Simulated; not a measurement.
# Sr2CuO3 (Immm): settings compared

Aim: see how the results for Sr2CuO3 move with the level of theory and the settings. Levels: PBE+D4, RPBE+D4, PBE. Tasks: relaxation of cell and atoms, single point.

Program: an electronic-structure code. These are calculated values, not measurements. Logs are shortened: lines on timing, memory, paths and dates and some standing lists are left out, and cuts for length are marked.

## 1. The crystal as given

The structure is orthorhombic, space group Immm (No. 71). Conventional cell: a = 3.485 Å, b = 3.912 Å, c = 12.688 Å, α = 90.00°, β = 90.00°, γ = 90.00°. Sr (site symmetry mm2) is surrounded by 7 O at 2.52 to 2.62 Å. Around Cu (site symmetry mmm) lie 4 O at 1.95 to 1.96 Å. Around O (site symmetry mmm) lie 2 Cu at 1.96 Å. O (site symmetry mm2) is surrounded by 1 Cu at 1.95 Å.

## 2. Relaxation of cell and atoms, PBE+D4

input.yaml

```yaml
crystal:
  lattice:
    - [-1.7425, 1.956, 6.344]
    - [1.7425, -1.956, 6.344]
    - [1.7425, 1.956, -6.344]
  atoms:
    - { symbol: Sr, position: [0.8524, 0.3524, 0.5] }
    - { symbol: Sr, position: [0.1476, 0.6476, 0.5] }
    - { symbol: Cu, position: [0.5, 0.0, 0.5] }
    - { symbol: O, position: [0.0, 0.0, 0.0] }
    - { symbol: O, position: [0.654, 0.154, 0.5] }
    - { symbol: O, position: [0.346, 0.846, 0.5] }
hamiltonian:
  xc: pbe
  pseudopotentials: { kind: paw }
  dispersion: d4
kpoints:
  mp_grid: { grid: [10, 10, 10] }
scf:
  occupations: { method: fermi_dirac, width: 0.05 }
output:
  forces: true
  stress: true
  write_density: true
  write_potential: true
  elf: true
  volumetric_format: npy
relax:
  f_tol: 0.01
  max_steps: 40
  cell: { stress_tol: 0.05 }
```

Potentials or basis: built-in PAW.

Run with:

```console
$ dft run input.yaml --threads 2 --pin off --max-ram 5120MiB --backend cpu --events-out ev --progress --plain --runs-dir out
```

Log:

```text
Warning: RAYON_NUM_THREADS=2 ignored (pool sized by the plan → 2); use --threads N
basis.fft_grid_basis auto: the FFT boxes are laid along the combinations [[1, -1, 0], [0, 1, 0], [0, 1, 1]] of the cell's own vectors, 5.239, 6.864 and 3.485 Å long. The dense box has 36×48×24 points. Along the cell's own vectors, as sized, it would have 48×48×48, 2.67 times as many. Of the 8 symmetry operations that the crystal satisfies within crystal.symmetry.tolerance (time reversal apart; of a slab, those that keep its plane) the dense box along the cell's own vectors carries 8, and the one as laid loses 6 of those. basis.fft_grid_basis: typed keeps the cell's own vectors: state it where this run's energies or levels are differenced outside the engine with another run's, or held beside a run that keeps those vectors. Those combinations have planes normal to reciprocal vector 3, as the cell's own vectors have. Each planar average written beside output.write_density, output.write_potential has a row for each plane of the box: 24. The volumetric files lie along those combinations, not along the cell's own vectors: a cube or XSF file states them, and fields.json those of NumPy files.
Engine: dft, aarch64-unknown-linux-gnu
Pseudopotentials: kind: paw
Pseudopotential: Sr, paw, valence charge 10, recommended cutoff 420 eV (normal), Sr.paw
Pseudopotential: Cu, paw, valence charge 19, recommended cutoff 420 eV (normal), Cu.paw
Pseudopotential: O, paw, valence charge 6, recommended cutoff 420 eV (normal), O.paw
Functional definition: PBE
  parameter kappa = 0.804
  parameter beta = 0.06672455060314922
  exchange = pbe_x(kappa = kappa, mu = beta*pi^2/3)
  correlation = pbe_c(beta = beta)
Crystal: 6 atoms, lattice volume = 86.490 Å³
Basis set: ecut = 420 eV, 1699 PW (Γ), FFT grids on a1−a2, a2, a2+a3, exchange–correlation on 72×96×48 points (8 copies of the dense FFT grid, shifted against one another)
Bands: 35, of which v1, the nominal top of the filled ones, is band 29 counted from 1 (28 counted from 0)
Symmetry: 8 space group operations
Space group: Immm (ITA 71), of the structure as read, at distance tolerance 4.4e-5 Å
k-points: 171 of 1000
Non-local potential: Sr, projectors of the file, l = 0: 3, l = 1: 2, l = 2: 2
Non-local potential: Cu, projectors of the file, l = 0: 3, l = 1: 2, l = 2: 3, l = 3: 1
Non-local potential: O, projectors of the file, l = 0: 2, l = 1: 2, l = 2: 1
PAW form: soft (Blöchl's): semilocal exchange-correlation on the pseudo side does not see the compensation charge
PAW one-centre angular grid: Sr, 110 points (default); XC on 64 Gauss nodes
PAW one-centre angular grid: Cu, 590 points (default); XC on 64 Gauss nodes
PAW one-centre angular grid: O, 110 points (default); XC on 64 Gauss nodes
Initial density: superposition of atomic densities (neutral atoms: chi_scale 0, normalization atom), corrected by the library's trained network
[... 107 lines left out ...]
SCF converged after 7 iterations
Free energy (F): -15422.170438 eV
Harris-Foulkes:  -15422.170438 eV  (|F-HF|=3.82e-11)
Internal energy: -15422.169144 eV  (E = F + TS)
E sigma→0 (E₀):  -15422.169791 eV
Entropy (-TS):   -0.001295 eV (-0.216 meV/atom)
Fermi energy:    10.303900 eV
--- Per-component energies (eV) ---
  E_band       = -572.521078
  E_kinetic    = 1318.333786
  E_local      = -8068.187686  (includes V_loc(G=0)·N_el)
  E_nonlocal   = 936.366741
  E_hartree    = 3300.386295
  E_xc         = -661.290755
  E_vxc        = -727.065677  (∫ρ·V_xc dr)
  E_paw        = -7522.194434  (= ΣΔE_a)
  E_vpaw       = -632.748968  (= ΣTr[D̂ρ^β])
  E_aug_tail   = 0.007679  (compensation charges beyond the density's cutoff)
  E_ewald      = -4724.386829
  E_disp       = -1.203940  (pairwise vdW)
  E_smearing   = -0.001295  (= −TS)
  E_closure    = 0.000000  (closes the sum)
  Σ components = -15422.170438   (vs F -15422.170438, Δ=0.00e0)
--- Forces (eV/Å), atoms counted from 1 ---
  atom   1  Sr     0.00000000    -0.00000000     0.00018760
  atom   2  Sr     0.00000000     0.00000000    -0.00018760
  atom   3  Cu     0.00000000     0.00000000    -0.00000000
  atom   4  O      0.00000000    -0.00000000     0.00000000
  atom   5  O      0.00000000    -0.00000000    -0.00007277
  atom   6  O      0.00000000     0.00000000     0.00007277
  max |Σ_I F_I| component: 1.73e-18 eV/Å
--- Stress (GPa, compression-positive) ---
        0.001068      -0.000000       0.000000
       -0.000000       0.001680      -0.000000
        0.000000      -0.000000      -0.004897
  P = ⅓ Tr σ = -0.0007 GPa (-0.007 kbar)
--- Band table (eV; the first three rows and the last of 171) ---
  k-point 0: bands = ["-102.6319", "-60.0791", "-60.0750", "-59.8432", "-23.5072", "-23.4090", "-8.1760", "-7.2604", "-7.0433", "-5.5856", "-5.4170", "-5.2993", "-5.2095", "-5.1251", "-4.9211", "5.5072", "5.9025", "6.3787", "6.7416", "6.9252", "7.0305", "7.2795", "7.4353", "8.2303", "8.4177", "8.5931", "8.7408", "8.8208", "8.9585", "11.9373", "13.4933", "14.1227", "15.8899", "15.8928", "16.3437"]
  k-point 1: bands = ["-102.6319", "-60.0791", "-60.0750", "-59.8433", "-23.4949", "-23.4043", "-8.1440", "-7.3790", "-7.1844", "-5.5395", "-5.4212", "-5.2984", "-5.1200", "-5.0450", "-4.9064", "5.4076", "5.6798", "6.1352", "6.8398", "6.8451", "6.8564", "7.1440", "7.6714", "8.1264", "8.3223", "8.4059", "8.6428", "8.8427", "9.2807", "12.2707", "13.8309", "14.5335", "15.8713", "16.1944", "16.5876"]
  k-point 2: bands = ["-102.6319", "-60.0791", "-60.0750", "-59.8435", "-23.4630", "-23.3923", "-8.0844", "-7.5176", "-7.3716", "-5.6277", "-5.5238", "-5.2981", "-4.9527", "-4.9220", "-4.8661", "4.9458", "5.5164", "5.8060", "6.4702", "6.6764", "6.9694", "7.1700", "7.4527", "8.1518", "8.3151", "8.4410", "8.5256", "8.7009", "9.9724", "12.9642", "14.5511", "15.1205", "15.8898", "16.2118", "16.8812"]
  k-point 170: bands = ["-102.6319", "-60.0791", "-60.0750", "-59.8432", "-23.4848", "-23.4318", "-8.3068", "-7.1637", "-6.7886", "-5.6158", "-5.4584", "-5.3849", "-5.3473", "-5.1590", "-4.8404", "5.5265", "5.9427", "6.7181", "6.7294", "6.9087", "7.0100", "7.3065", "7.4356", "7.6093", "8.2525", "8.3244", "8.8167", "8.9686", "9.0978", "12.6177", "14.1102", "14.1744", "15.2527", "15.4590", "15.8660"]
--- Relaxed structure (6 steps of the walk, 5 accepted, 2 SCFs on fresh bases) ---
  F+E_penalty+E_count = -15422.17043845 eV   max|allowed force component| = 1.876e-4 eV/Å   (the final SCF, on the basis selected at the relaxed cell)
  cell:  # Å, volume = 87.1463 Å³
    - [-1.7519831985814964, 1.9738396792802169, 6.300094820153091]
    - [1.7519831985814964, -1.9738396792802169, 6.300094820153091]
    - [1.7519831985814964, 1.9738396792802169, -6.300094820153091]
  atoms:
    - { symbol: Sr, position: [0.8529936665069344, 0.3529936665069344, 0.49999999999999994] }
    - { symbol: Sr, position: [0.1470063334930655, 0.6470063334930654, 0.5] }
    - { symbol: Cu, position: [0.49999999999999994, 4.1742867601556876e-20, 0.49999999999999994] }
    - { symbol: O, position: [2.278693090553815e-20, 2.2786930905538164e-20, -1.6401502863503322e-35] }
    - { symbol: O, position: [0.655019624657112, 0.1550196246571122, 0.5] }
    - { symbol: O, position: [0.3449803753428878, 0.8449803753428878, 0.49999999999999994] }
```

Run time: 2.4 min. Hardware: 2 threads of Arm Neoverse V1, shared host; peak memory 0.66 GiB.

Results:

```yaml
Free_energy: -15422.1704 eV
Relaxed_volume: 14.52 Å³/atom
Relaxed_cell: a = 6.831 Å, b = 6.831 Å, c = 6.831 Å, α = 150.28°, β = 146.41°, γ = 45.46°
Space_group_after_relaxing_to_0.05_Å: Immm (No. 71)
Energy_gained_by_relaxing: 1.4 meV/atom
Ionic_steps: 7
Pressure_after_relaxing: 0.0 GPa
Band_gap_on_the_k_mesh: none (metal or under the smearing width)
```

Step by step:
```
step  energy change (eV)  largest force (eV/Å)  volume (Å³)
   1              0.0000                0.1673        86.49
   2             -0.0057                0.0604        87.09
   3             -0.0066                0.0064        87.14
   4             -0.0067                0.0012        87.10
   5             -0.0087                0.0013        87.10
   6             -0.0086                0.0002        87.15
   7             -0.0087                0.0002        87.15
```

Final structure:
```
Sr Cu O
1.0
    -1.75198    1.97384    6.30009
     1.75198   -1.97384    6.30009
     1.75198    1.97384   -6.30009
Sr Cu O
2 1 3
Direct
  0.85299 0.35299 0.50000
  0.14701 0.64701 0.50000
  0.50000 0.00000 0.50000
  0.00000 0.00000 0.00000
  0.65502 0.15502 0.50000
  0.34498 0.84498 0.50000
```

Caveat: the plane-wave basis is chosen anew once the cell has moved, so the energies of steps on either side of that aren't comparable; the pressure holds a Pulay correction of +0.4 GPa for the finite cutoff; an odd number of electrons without spin polarisation forces a metal; a magnetic or distorted state may lie lower; the run has no spin polarisation; semilocal functionals often make such compounds metallic where correlation or magnetic order opens a gap, which also shifts bond lengths; pairwise dispersion overbinds metals, which lowers pressure and volume.

[end of part 1 of 2]
